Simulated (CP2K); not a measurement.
Runs of CP2K 2026.2 on Ta2Mo3. The cell holds a slab with vacuum, 5 atoms: a = 2.831 Å, b = 2.831 Å, c = 23.920 Å, α = 90.00°, β = 90.00°, γ = 110.71°. 

```csv
level,cutoff of the non-local correlation (Ry),gap on the mesh (eV),largest force (eV/Å),work function (eV)
PBEsol,-,none,0.68,4.08
HLE17,-,none,1.81,(b)
vdW-DF-cx,300,none,0.62,4.08
vdW-DF2,300,none,0.57,4.10
rev-vdW-DF2,300,none,0.57,(a)
```

Alike in all rows: task work function; potentials or basis POTENTIAL_UZH Mo GTH-PBE-q14, Ta GTH-PBE-q13; DZVP-MOLOPT-PBE-GTH basis; no spin polarisation; cell as given; k mesh 8 × 8 × 1; smearing fermi-dirac 0.05 eV.

Problem. Estimate the missing entries.

Solution. (a) 4.11; (b) 4.80.

Caveats: the potentials were made for another functional, which shifts forces and pressure; the basis of atomic orbitals isn't converged, which shifts pressures, moduli and gaps; meta-GGAs are noisy in the vacuum on a uniform grid, which can shift empty levels and the work function (some runs); the potentials were made for a functional far from this one (some runs).

A k mesh can miss the band edges, and the runs leave out spin-orbit coupling on Mo, Ta.

A gap of «none» marks a metal or a gap under the smearing width.

Runs at the PBE level aren't shown here.

Run times: 5 timed runs behind this took 40 to 97 s of wall time each (median 46 s), on 4 MPI ranks of Arm Neoverse V2. Launch command: `OMP_NUM_THREADS=1 mpirun -n 4 cp2k.psmp -i ta2mo3_workfunction.inp -o ta2mo3_workfunction.out`. The hosts were shared, so the times are rough.
